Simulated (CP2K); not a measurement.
## LaC2 under changes of volume

One of the cells (16.952 Å³/atom); the others are scaled copies at fixed shape and fractional positions:

```xyz
3
Lattice="4.3053 0.0000 0.0000 0.7107 4.2463 0.0000 -2.5080 -2.1231 2.7818" Properties=species:S:1:pos:R:3 pbc="T T T"
La    0.0000    0.0000    0.0000
C     2.9946    2.5350    0.0000
C     2.0214    1.7113    0.0000
```

```yaml
Program: CP2K 2026.2
Functional: PBEsol
Potentials_or_basis: GTH_POTENTIALS La GTH-PBE-q11; POTENTIAL_UZH C GTH-PBE-q4; TZVP-MOLOPT-SR-GTH, TZVP-MOLOPT-PBE-GTH basis
Density_cutoff: 6123 eV
k_mesh: 10 × 10 × 10
Occupations: fermi-dirac, width 0.05 eV
Spin: no spin polarisation
```

```csv
volume (Å³/atom),energy over the lowest point (meV/atom),pressure (GPa),largest force (eV/Å)
15.935,?,?,?
16.274,14.42,6.3,2.673
16.613,4.22,3.4,2.120
16.952,0.00,0.7,1.599
17.291,1.20,-1.7,1.108
17.630,7.28,-3.9,0.644
17.969,17.80,-5.9,0.206
```

What does the run at 15.935 Å³/atom give?

Energy over the lowest point 31.24 meV/atom; pressure 9.6 GPa; largest force 3.259 eV/Å.

Worked out: A Birch-Murnaghan fit of order 3 (a polynomial in V^(-2/3)) to the other rows has its minimum at 17.04 Å³/atom with B0 = V·E''(V) = 125 GPa and B' = 4.0 at fixed shape and positions, which overstates the stiffness. It gives 31.24 meV/atom at 15.935 Å³/atom, against the run's 31.24, and -dE/dV = 9.6 GPa, against 9.6.

Energies are extrapolated to zero smearing.

Caveats: the potentials were made for another functional, which shifts forces and pressure; the basis of atomic orbitals isn't converged, which shifts pressures, moduli and gaps.

Cost: 7 timed runs behind this (PBEsol single point; inputs of 3 atoms) took 2.4 to 3.6 min of wall time each (median 2.5 min), on one thread of Intel Xeon 6975P-C (Granite Rapids). Launch command: `OMP_NUM_THREADS=1 cp2k.psmp -i lac2_eos.inp -o lac2_eos.out`. The hosts were shared with other jobs, which can slow a run.
